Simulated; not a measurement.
# YOF (R-3m): the equilibrium volume, part 2 of 2

At what volume is YOF (R-3m) free of pressure?

DFT PBE, scalar-relativistic, plane waves, PAW. The steps go on from the part before.

## 3. Full relaxation

Input file input.yaml:

```yaml
crystal:
  lattice:
    - [1.8978527173, 1.0957257772, 6.2966314643]
    - [-1.8978527173, 1.0957257772, 6.2966314643]
    - [0.0, -2.1914515544, 6.2966314643]
  atoms:
    - { symbol: "Y", position: [0.74157135, 0.74157135, 0.74157135] }
    - { symbol: "Y", position: [0.25842865, 0.25842865, 0.25842865] }
    - { symbol: O, position: [0.62116735, 0.62116735, 0.62116735] }
    - { symbol: O, position: [0.37883265, 0.37883265, 0.37883265] }
    - { symbol: F, position: [0.13052214, 0.13052214, 0.13052214] }
    - { symbol: F, position: [0.86947786, 0.86947786, 0.86947786] }
basis:
  ecutwfc: 420
kpoints:
  mp_grid: { grid: [9, 9, 9] }
hamiltonian:
  xc: pbe
scf:
  occupations: { method: gaussian, width: 0.02 }
output:
  forces: true
  stress: true
  eigenvalues: true
  write_density: true
  write_potential: true
  elf: true
  volumetric_format: npy
relax:
  adjacent_minimum: "off"
  f_tol: 0.005
  max_steps: 80
  cell: { stress_tol: 0.05 }
```

On the command line:

```console
> dft run input.yaml --threads 8 --pin off --max-ram 14336MiB --backend cpu --events-out ev --progress --plain --runs-dir out
```

Log:

```text
Warning: RAYON_NUM_THREADS=8 ignored (pool sized by the plan → 8); use --threads N
basis.fft_grid_basis auto: the FFT boxes are laid along the combinations [[1, -1, 0], [0, 1, 0], [0, -1, 1]] of the cell's own vectors, 3.796, 6.667 and 3.796 Å long. The dense box has 27×45×27 points. Along the cell's own vectors, as sized, it would have 45×45×45, 2.78 times as many. Of the 12 symmetry operations that the crystal satisfies within crystal.symmetry.tolerance (time reversal apart; of a slab, those that keep its plane) the dense box along the cell's own vectors carries 12, and the one as laid loses 8 of those. basis.fft_grid_basis: typed keeps the cell's own vectors: state it where this run's energies or levels are differenced outside the engine with another run's, or held beside a run that keeps those vectors. Those combinations have planes normal to reciprocal vector 3, as the cell's own vectors have. Each planar average written beside output.write_density, output.write_potential has a row for each plane of the box: 27. The volumetric files lie along those combinations, not along the cell's own vectors: a cube or XSF file states them, and fields.json those of NumPy files.
Engine: dft, aarch64-unknown-linux-gnu
Pseudopotentials: kind: paw
Pseudopotential: Y, paw, valence charge 11, recommended cutoff 420 eV (normal), Y.paw
Pseudopotential: O, paw, valence charge 6, recommended cutoff 420 eV (normal), O.paw
Pseudopotential: F, paw, valence charge 7, recommended cutoff 420 eV (normal), F.paw
Functional definition: PBE
  parameter kappa = 0.804
  parameter beta = 0.06672455060314922
  exchange = pbe_x(kappa = kappa, mu = beta*pi^2/3)
  correlation = pbe_c(beta = beta)
Crystal: 6 atoms, lattice volume = 78.564 Å³
Basis set: ecut = 420 eV, 1533 PW (Γ), FFT grids on a1−a2, a2, −a2+a3, exchange–correlation on 54×90×54 points (8 copies of the dense FFT grid, shifted against one another)
Bands: 30, of which v1, the nominal top of the filled ones, is band 24 counted from 1 (23 counted from 0)
Symmetry: 12 space group operations
Space group: R-3m (ITA 166), of the structure as read, at distance tolerance 4.3e-5 Å
k-points: 85 of 729
Non-local potential: Y, projectors of the file, l = 0: 3, l = 1: 2, l = 2: 2, l = 3: 1
Non-local potential: O, projectors of the file, l = 0: 2, l = 1: 2, l = 2: 1
Non-local potential: F, projectors of the file, l = 0: 2, l = 1: 2, l = 2: 1
PAW form: soft (Blöchl's): semilocal exchange-correlation on the pseudo side does not see the compensation charge
PAW one-centre angular grid: Y, 590 points (default); XC on 64 Gauss nodes
PAW one-centre angular grid: O, 110 points (default); XC on 64 Gauss nodes
PAW one-centre angular grid: F, 110 points (default); XC on 64 Gauss nodes
Initial density: superposition of atomic densities (neutral atoms: chi_scale 0, normalization atom), corrected by the library's trained network
Initial wavefunctions: pseudopotential atomic-orbital guess
Functional: x = pbe(κ = 0.804, μ = 0.2195149727645171), c = pbe(β = 0.06672455060314922)
SCF iter   1: F=—  HF=-10461.656599 eV  |F-HF|=—  |Δ(HF+E_count)|=         —  Δρ=1.47e-3  dr2=1.62e-3  ethr=1.77e-3  ⟨swp⟩=5.5  Hψ=10649  notcnv=0
preconditioner: auto → Resta (q_TF=auto, 2.513 Å⁻¹)  ε∞=3.7  [insulator: Δε(μ)=5.035 eV  Ē_g=17.001 eV  σ=0.020 eV  W_gap=1.00  n_scr=22 (ndim 8)  ℏωp=27.8 eV  f_vac=0.057  D(μ)=0.00/eV (n_scr^D=0)  ε∞_Penn≈3.7]
SCF iter   2: F=—  HF=-10461.656061 eV  |F-HF|=—  |Δ(HF+E_count)|=   5.38e-4  Δρ=8.81e-4  dr2=3.53e-4  ethr=3.38e-6  ⟨swp⟩=2.0  Hψ=5498  notcnv=0  defer=69
SCF iter   3: F=—  HF=-10461.656258 eV  |F-HF|=—  |Δ(HF+E_count)|=   1.96e-4  Δρ=3.34e-4  dr2=1.10e-4  ethr=7.35e-7  ⟨swp⟩=2.3  Hψ=4021  notcnv=0  defer=69
SCF iter   4: F=—  HF=-10461.656305 eV  |F-HF|=—  |Δ(HF+E_count)|=   4.67e-5  Δρ=9.35e-5  dr2=4.12e-6  ethr=2.28e-7  ⟨swp⟩=2.2  Hψ=4186  notcnv=0  defer=69
SCF iter   5: F=—  HF=-10461.656021 eV  |F-HF|=—  |Δ(HF+E_count)|=   2.83e-4  Δρ=5.34e-5  dr2=1.55e-6  ethr=8.58e-9  ⟨swp⟩=2.0  Hψ=4493  notcnv=0  defer=69
SCF iter   6: F=-10461.656022 eV  HF=-10461.656022 eV  |F-HF|=7.15e-8  |Δ(HF+E_count)|=   1.79e-7  Δρ=1.15e-5  dr2=9.26e-8  ethr=2.08e-10  ⟨swp⟩=10.9  Hψ=17849  notcnv=0
SCF 1 converged in 6 iterations: F = -10461.656022 eV  dr2 = 9.26e-8
relax step   1: F+E_penalty+E_count = -10461.65602171 eV  Δ(F+E_penalty+E_count) = +0.000e0 eV  max|allowed force component| = 1.164e-1 eV/Å  Δτ_max = 0.0000 Å  P = +3.129 GPa  Ω = 78.564 Å³  (6 SCF iters, dr2 threshold 1.00e-7 eV, accepted)
Crystal: 6 atoms, lattice volume = 80.882 Å³
Basis set: ecut = 420 eV, 1563 PW (Γ), FFT grids on a1−a2, a2, −a2+a3, exchange–correlation on 54×90×54 points (8 copies of the dense FFT grid, shifted against one another)
Initial density: handed on by an earlier stage of this run
Initial wavefunctions: those handed on with the density
iter 1 solved again at ethr=4.33e-5 eV; its pass at ethr=3.10e-3 eV (dr2=2.08e-2 eV) is discarded
SCF iter   1: F=—  HF=-10461.670233 eV  |F-HF|=—  |Δ(HF+E_count)|=         —  Δρ=4.08e-3  dr2=2.08e-2  ethr=4.33e-5  ⟨swp⟩=1.7  Hψ=13411  notcnv=0
preconditioner: auto → Resta (q_TF=auto, 2.501 Å⁻¹)  ε∞=3.6  [insulator: Δε(μ)=4.914 eV  Ē_g=16.874 eV  σ=0.020 eV  W_gap=1.00  n_scr=22 (ndim 8)  ℏωp=27.4 eV  f_vac=0.067  D(μ)=0.00/eV (n_scr^D=0)  ε∞_Penn≈3.6]
SCF iter   2: F=—  HF=-10461.665384 eV  |F-HF|=—  |Δ(HF+E_count)|=   4.85e-3  Δρ=2.27e-3  dr2=3.85e-3  ethr=4.33e-5  ⟨swp⟩=2.0  Hψ=4153  notcnv=0
SCF iter   3: F=—  HF=-10461.664587 eV  |F-HF|=—  |Δ(HF+E_count)|=   7.97e-4  Δρ=9.87e-4  dr2=1.50e-3  ethr=8.01e-6  ⟨swp⟩=2.0  Hψ=3257  notcnv=0
SCF iter   4: F=—  HF=-10461.664310 eV  |F-HF|=—  |Δ(HF+E_count)|=   2.77e-4  Δρ=3.80e-4  dr2=6.10e-5  ethr=3.13e-6  ⟨swp⟩=2.6  Hψ=4868  notcnv=0
SCF iter   5: F=—  HF=-10461.663977 eV  |F-HF|=—  |Δ(HF+E_count)|=   3.33e-4  Δρ=1.50e-4  dr2=1.83e-5  ethr=1.27e-7  ⟨swp⟩=2.0  Hψ=4420  notcnv=0
SCF iter   6: F=—  HF=-10461.663988 eV  |F-HF|=—  |Δ(HF+E_count)|=   1.17e-5  Δρ=5.91e-5  dr2=3.26e-6  ethr=3.81e-8  ⟨swp⟩=2.0  Hψ=3475  notcnv=0
SCF iter   7: F=-10461.663993 eV  HF=-10461.663993 eV  |F-HF|=2.73e-7  |Δ(HF+E_count)|=   4.39e-6  Δρ=1.21e-5  dr2=1.64e-7  ethr=1.25e-9  ⟨swp⟩=11.7  Hψ=19694  notcnv=0
SCF 2 converged in 7 iterations: F = -10461.663993 eV  dr2 = 1.64e-7
relax step   2: F+E_penalty+E_count = -10461.66399312 eV  Δ(F+E_penalty+E_count) = -7.971e-3 eV  max|allowed force component| = 7.805e-2 eV/Å  Δτ_max = 0.0125 Å  P = -1.016 GPa  Ω = 80.882 Å³  energy of the carried Pulay correction = -8.309e-3 eV  (7 SCF iters, dr2 threshold 6.00e-7 eV, accepted)
Crystal: 6 atoms, lattice volume = 80.386 Å³
Basis set: ecut = 420 eV, 1551 PW (Γ), FFT grids on a1−a2, a2, −a2+a3, exchange–correlation on 54×90×54 points (8 copies of the dense FFT grid, shifted against one another)
iter 1 solved again at ethr=2.62e-6 eV; its pass at ethr=3.10e-3 eV (dr2=1.26e-3 eV) is discarded
SCF iter   1: F=—  HF=-10461.668963 eV  |F-HF|=—  |Δ(HF+E_count)|=         —  Δρ=1.25e-3  dr2=1.25e-3  ethr=2.62e-6  ⟨swp⟩=2.3  Hψ=12690  notcnv=0
preconditioner: auto → Resta (q_TF=auto, 2.504 Å⁻¹)  ε∞=3.6  [insulator: Δε(μ)=4.995 eV  Ē_g=16.879 eV  σ=0.020 eV  W_gap=1.00  n_scr=22 (ndim 8)  ℏωp=27.5 eV  f_vac=0.060  D(μ)=0.00/eV (n_scr^D=0)  ε∞_Penn≈3.6]
SCF iter   2: F=—  HF=-10461.668650 eV  |F-HF|=—  |Δ(HF+E_count)|=   3.13e-4  Δρ=6.54e-4  dr2=2.47e-4  ethr=2.61e-6  ⟨swp⟩=2.0  Hψ=3566  notcnv=0
SCF iter   3: F=—  HF=-10461.668248 eV  |F-HF|=—  |Δ(HF+E_count)|=   4.02e-4  Δρ=2.87e-4  dr2=8.51e-5  ethr=5.15e-7  ⟨swp⟩=3.0  Hψ=4486  notcnv=0
SCF iter   4: F=—  HF=-10461.668229 eV  |F-HF|=—  |Δ(HF+E_count)|=   1.98e-5  Δρ=7.40e-5  dr2=4.20e-6  ethr=1.77e-7  ⟨swp⟩=2.0  Hψ=3569  notcnv=0
SCF iter   5: F=—  HF=-10461.668231 eV  |F-HF|=—  |Δ(HF+E_count)|=   1.97e-6  Δρ=5.44e-5  dr2=1.80e-6  ethr=8.74e-9  ⟨swp⟩=2.1  Hψ=3777  notcnv=0
SCF iter   6: F=-10461.668231 eV  HF=-10461.668231 eV  |F-HF|=2.00e-7  |Δ(HF+E_count)|=   1.06e-8  Δρ=1.20e-5  dr2=8.82e-8  ethr=1.25e-9  ⟨swp⟩=6.3  Hψ=16715  notcnv=0
SCF 3 converged in 6 iterations: F = -10461.668231 eV  dr2 = 8.82e-8
relax step   3: F+E_penalty+E_count = -10461.66823075 eV  Δ(F+E_penalty+E_count) = -4.238e-3 eV  max|allowed force component| = 7.565e-2 eV/Å  Δτ_max = 0.0066 Å  P = -0.157 GPa  Ω = 80.386 Å³  energy of the carried Pulay correction = -6.550e-3 eV  (6 SCF iters, dr2 threshold 6.00e-7 eV, accepted)
[... 10 lines left out ...]
relax step   4: F+E_penalty+E_count = -10461.66895440 eV  Δ(F+E_penalty+E_count) = -7.236e-4 eV  max|allowed force component| = 1.820e-2 eV/Å  Δτ_max = 0.0034 Å  P = +0.118 GPa  Ω = 80.273 Å³  energy of the carried Pulay correction = -6.149e-3 eV  (5 SCF iters, dr2 threshold 3.58e-7 eV, accepted)
[... 9 lines left out ...]
relax step   5: F+E_penalty+E_count = -10461.66887174 eV  Δ(F+E_penalty+E_count) = +8.266e-5 eV  max|allowed force component| = 6.899e-3 eV/Å  Δτ_max = 0.0018 Å  P = +0.043 GPa  Ω = 80.326 Å³  energy of the carried Pulay correction = -6.339e-3 eV  (5 SCF iters, dr2 threshold 6.25e-8 eV, accepted)
[... 9 lines left out ...]
relax step   6: F+E_penalty+E_count = -10461.66877505 eV  Δ(F+E_penalty+E_count) = +9.669e-5 eV  max|allowed force component| = 2.126e-3 eV/Å  Δτ_max = 0.0014 Å  P = +0.005 GPa  Ω = 80.361 Å³  energy of the carried Pulay correction = -6.460e-3 eV  (5 SCF iters, dr2 threshold 1.35e-8 eV, accepted)
[... 12 lines left out ...]
relax step   7: F+E_penalty+E_count = -10461.67634075 eV  Δ(F+E_penalty+E_count) = -7.566e-3 eV  max|allowed force component| = 2.160e-3 eV/Å  Δτ_max = 0.0000 Å  P = +0.187 GPa  Ω = 80.361 Å³  stress off target by 2.08e-1 GPa  SCF on the basis re-selected at this cell (its energy is not comparable with the rows above)  (7 SCF iters)
[... 10 lines left out ...]
relax step   8: F+E_penalty+E_count = -10461.67599036 eV  Δ(F+E_penalty+E_count) = +3.504e-4 eV  max|allowed force component| = 8.239e-3 eV/Å  Δτ_max = 0.0013 Å  P = -0.003 GPa  Ω = 80.475 Å³  energy of the carried Pulay correction = -4.082e-4 eV  (5 SCF iters, dr2 threshold 1.08e-7 eV, accepted)
[... 9 lines left out ...]
relax step   9: F+E_penalty+E_count = -10461.67601591 eV  Δ(F+E_penalty+E_count) = -2.555e-5 eV  max|allowed force component| = 1.701e-3 eV/Å  Δτ_max = 0.0007 Å  P = +0.006 GPa  Ω = 80.471 Å³  energy of the carried Pulay correction = -3.934e-4 eV  (5 SCF iters, dr2 threshold 4.24e-9 eV, accepted)
iter 1 solved again at ethr=1.65e-8 eV; its pass at ethr=3.10e-3 eV (dr2=7.93e-6 eV) is discarded
SCF iter   1: F=—  HF=-10461.676363 eV  |F-HF|=—  |Δ(HF+E_count)|=         —  Δρ=4.53e-5  dr2=7.42e-8  ethr=1.65e-8  ⟨swp⟩=3.4  Hψ=18205  notcnv=0
SCF iter   2: F=—  HF=-10461.676365 eV  |F-HF|=—  |Δ(HF+E_count)|=   1.69e-6  Δρ=2.31e-5  dr2=3.06e-8  ethr=1.54e-10  ⟨swp⟩=3.0  Hψ=5266  notcnv=0
SCF iter   3: F=—  HF=-10461.676371 eV  |F-HF|=—  |Δ(HF+E_count)|=   5.78e-6  Δρ=1.13e-5  dr2=4.48e-9  ethr=6.38e-11  ⟨swp⟩=2.0  Hψ=3625  notcnv=0
SCF iter   4: F=—  HF=-10461.676372 eV  |F-HF|=—  |Δ(HF+E_count)|=   1.73e-6  Δρ=3.11e-6  dr2=2.93e-10  ethr=9.34e-12  ⟨swp⟩=2.0  Hψ=3829  notcnv=0
SCF iter   5: F=-10461.676372 eV  HF=-10461.676372 eV  |F-HF|=7.19e-10  |Δ(HF+E_count)|=   1.44e-7  Δρ=2.76e-7  dr2=1.40e-11  ethr=1.00e-12  ⟨swp⟩=6.0  Hψ=11888  notcnv=0
SCF 10 converged in 5 iterations: F = -10461.676372 eV  dr2 = 1.40e-11
relax step  10: F+E_penalty+E_count = -10461.67637245 eV  Δ(F+E_penalty+E_count) = -3.565e-4 eV  max|allowed force component| = 1.686e-3 eV/Å  Δτ_max = 0.0000 Å  P = +0.011 GPa  Ω = 80.471 Å³  stress off target by 1.75e-2 GPa  SCF on the basis re-selected at this cell (its energy is not comparable with the rows above)  (5 SCF iters)
basis re-selected at this cell: Δ(F+E_penalty+E_count) = -3.565e-4 eV, ΔP = +0.004 GPa vs the last step (what re-selecting the basis moved, of the pressure what is left beyond the Pulay correction that the steps carried, after the strain that the cell walked since its last selection, with what the two solves' SCF thresholds leave and, on support functions, any second-order correction that the steps lacked; it is no measure of the basis error at this ecutwfc). This SCF's stress stands 1.75e-2 GPa from its target on what of the cell is left free (relax.cell.stress_tol is 5.00e-2 GPa) and its largest allowed force component is 1.69e-3 eV/Å (relax.f_tol is 5.00e-3 eV/Å): within both
SCF converged after 5 iterations
Free energy (F): -10461.676372 eV
Harris-Foulkes:  -10461.676372 eV  (|F-HF|=7.19e-10)
Internal energy: -10461.676372 eV  (E = F + TS)
E sigma→0 (E₀):  -10461.676372 eV
Fermi energy:    10.442039 eV
--- Per-component energies (eV) ---
  E_band       = -219.784678
  E_kinetic    = 1378.377299
  E_local      = -2770.404911  (includes V_loc(G=0)·N_el)
  E_nonlocal   = 341.282293
  E_hartree    = 969.225180
  E_xc         = -658.883396
  E_vxc        = -797.598021  (∫ρ·V_xc dr)
  E_paw        = -6367.855986  (= ΣΔE_a)
  E_vpaw       = -309.900794  (= ΣTr[D̂ρ^β])
  E_aug_tail   = 0.009026  (compensation charges beyond the density's cutoff)
  E_ewald      = -3353.425878
  E_smearing   = -0.000000  (= −TS)
  E_closure    = 0.000000  (closes the sum)
  Σ components = -10461.676372   (vs F -10461.676372, Δ=0.00e0)
--- Forces (eV/Å), atoms counted from 1 ---
  atom   1  Y      0.00000000     0.00000000    -0.00087114
  atom   2  Y      0.00000000    -0.00000000     0.00087114
  atom   3  O      0.00000000     0.00000000     0.00168599
  atom   4  O      0.00000000    -0.00000000    -0.00168599
  atom   5  F      0.00000000     0.00000000    -0.00018258
  atom   6  F     -0.00000000    -0.00000000     0.00018258
  max |Σ_I F_I| component: 1.16e-18 eV/Å
--- Stress (GPa, compression-positive) ---
        0.017459       0.000000      -0.000000
        0.000000       0.017459       0.000000
       -0.000000       0.000000      -0.002240
  P = ⅓ Tr σ = 0.0109 GPa (0.109 kbar)
--- Band table (eV; the first three rows and the last of 85) ---
  k-point 0: bands = ["-31.8280", "-31.7725", "-14.5552", "-13.6624", "-11.9837", "-11.7549", "-11.7549", "-11.6713", "-11.6713", "-11.6705", "-7.2804", "-7.1149", "3.5953", "3.7214", "3.7214", "4.5309", "4.5309", "4.6339", "6.2694", "6.4750", "6.4750", "7.0200", "7.0200", "7.8146", "13.4653", "14.1259", "14.1259", "14.7349", "14.7349", "15.5531"]
  k-point 1: bands = ["-31.8227", "-31.7704", "-14.5408", "-13.7193", "-12.1538", "-11.7831", "-11.7657", "-11.6845", "-11.6822", "-11.5314", "-7.2103", "-7.0720", "3.5868", "3.7432", "3.8097", "4.5230", "4.6007", "4.6134", "6.3170", "6.4389", "6.4987", "6.9193", "7.0820", "7.7712", "13.8317", "14.1336", "14.1597", "14.3946", "14.8314", "15.6361"]
  k-point 2: bands = ["-31.8088", "-31.7656", "-14.5039", "-13.8632", "-12.3694", "-11.8971", "-11.7929", "-11.7098", "-11.6833", "-11.3873", "-7.0355", "-6.9564", "3.6028", "3.7968", "3.8623", "4.4895", "4.7324", "4.8178", "6.0332", "6.3650", "6.6155", "7.0113", "7.2465", "7.7059", "13.8513", "14.2729", "14.3596", "14.6763", "15.0495", "15.8450"]
  k-point 84: bands = ["-31.8139", "-31.7793", "-14.5208", "-13.7121", "-12.3590", "-11.7962", "-11.7560", "-11.6923", "-11.6662", "-11.3127", "-7.2258", "-7.1340", "3.7404", "3.8560", "3.9091", "4.4974", "4.6139", "4.6587", "6.0558", "6.3175", "6.4719", "6.9323", "7.0032", "7.5899", "14.1152", "14.1890", "14.2156", "14.9225", "15.0363", "15.5120"]
--- Relaxed structure (8 steps of the walk, 8 accepted, 2 SCFs on fresh bases) ---
  F+E_penalty+E_count = -10461.67637245 eV   max|allowed force component| = 1.686e-3 eV/Å   (the final SCF, on the basis selected at the relaxed cell)
  cell:  # Å, volume = 80.4708 Å³
    - [1.9096355157837128, 1.1025285790917971, 6.37010646715593]
    - [-1.9096355157837128, 1.1025285790917971, 6.37010646715593]
    - [7.365451251587982e-34, -2.2050571581835934, 6.37010646715593]
  atoms:
    - { symbol: Y, position: [0.7408243893763593, 0.7408243893763593, 0.7408243893763593] }
    - { symbol: Y, position: [0.2591756106236407, 0.2591756106236407, 0.2591756106236407] }
    - { symbol: O, position: [0.6218016506854241, 0.6218016506854241, 0.621801650685424] }
    - { symbol: O, position: [0.3781983493145759, 0.3781983493145759, 0.37819834931457585] }
    - { symbol: F, position: [0.12992700957205114, 0.12992700957205114, 0.12992700957205114] }
    - { symbol: F, position: [0.8700729904279488, 0.8700729904279488, 0.8700729904279488] }
```

Wall time 17 s (8 threads of Arm Neoverse V1, shared host); peak memory 0.58 GiB.

Step by step:

```csv
step,energy from step 1 (meV/atom),largest force component (eV/Å),pressure (GPa),volume (Å³/atom)
1,0.0,0.116,3.13,13.094
2,-1.3,0.078,-1.02,13.480
3,-2.0,0.076,-0.16,13.398
4,-2.2,0.018,0.12,13.379
5,-2.1,0.007,0.04,13.388
6,-2.1,0.002,0.01,13.393
7,-3.4,0.002,0.19,13.393
8,-3.3,0.008,0.00,13.412
9,-3.3,0.002,0.01,13.412
10,-3.4,0.002,0.01,13.412
```

Step 1 is the start. Step 7 repeats a cell on a basis chosen anew, so the energy can jump there without a move. Step 10 repeats the geometry before it on a plane-wave basis chosen anew for the final cell, which shifts the energy by -0.1 meV/atom.

Result: volume 13.412 Å³/atom, pressure 0.01 GPa, gap on the mesh 4.98 eV.

## 4. The cell, before and after

The cell before and after:

| cell as typed | before | after | change |
| --- | --- | --- | --- |
| a (Å) | 6.667 | 6.741 | +1.1 % |
| b (Å) | 6.667 | 6.741 | +1.1 % |
| c (Å) | 6.667 | 6.741 | +1.1 % |
| α (°) | 33.08 | 32.91 | -0.16° |
| β (°) | 33.08 | 32.91 | -0.16° |
| γ (°) | 33.08 | 32.91 | -0.16° |
| volume (Å³/atom) | 13.094 | 13.412 | +2.4 % |
| shortest distance (Å) | 2.261 | 2.275 | +0.6 % |
| space group | R-3m | R-3m | same |

## 5. Results

What follows sums up all 2 parts. Changes of volume or cell count from the first structure of part 1.

| quantity | value |
| --- | --- |
| volume | 13.412 Å³/atom |
| pressure | 0.01 GPa |
| conventional cell | a = 3.819 Å, b = 3.819 Å, c = 19.110 Å, α = 90.00°, β = 90.00°, γ = 120.00° |
| gap on the mesh | 4.98 eV |

In words: Over the 2 runs shown the cell moved from 13.09 to 13.41 Å³/atom, a change of +2.4 %, where the pressure is zero within 0.01 GPa.

These are semilocal Kohn-Sham gaps, which aren't the measured quantity. Such gaps usually fall short of the measured ones.
